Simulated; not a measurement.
## ZrRu: from pressures at one cell to lattice constants

```
CELL_PARAMETERS angstrom
3.25000 0.00000 0.00000
0.00000 3.25000 0.00000
0.00000 0.00000 3.25000
ATOMIC_POSITIONS crystal
Zr 0.50000 0.50000 0.50000
Ru 0.00000 0.00000 0.00000
```

The cell is COD entry 1539013, as deposited and not checked against the literature; nothing was relaxed.

All-electron LAPW, scalar-relativistic.

Settings: a Γ-centred 13×13×13 k mesh, Fermi–Dirac smearing of 0.08 eV, basis error target 0.25 meV/atom, no spin polarisation.

With PBE, a Birch–Murnaghan fit over five volumes gives V0 = 17.49 Å³/atom, B0 = 183.0 GPa and B0′ = 4.16. At the listed cell (17.16 Å³/atom) the functionals give these pressures:

| functional | P (GPa) |
| --- | --- |
| PBE | 3.53 |
| LDA | -7.39 |
| PBEsol | -3.16 |
| r²SCAN | 1.68 |

Q: Taking the stiffness at this cell, B = B0 + B0′P = 197.7 GPa, to hold for all functionals, estimate each one's zero-pressure volume for this shape.

A: Murnaghan's form from the cell, V0 = V (1 − B0′P/B)^(−1/B0′), gives LDA 16.58, PBEsol 16.90, r²SCAN 17.31 Å³/atom, against 17.49 for PBE; in length, LDA -1.8 %, PBEsol -1.1 %, r²SCAN -0.3 % from PBE. Each functional's own stiffness differs, by 20 to 30 % at times, and the shifts of volume are uncertain by as much.

Run times: 8 timed runs behind this (inputs of 2 atoms) took 27 to 51 s of wall time each (median 39 s), on one thread of Arm Neoverse V1 or Intel Xeon Platinum 8488C (Sapphire Rapids). Launch command: `dft run input.yaml --threads 1 --pin off --max-ram 2048MiB --backend cpu --events-out ev --progress --plain --runs-dir out`. The hosts were shared with other jobs. The program was a development build.
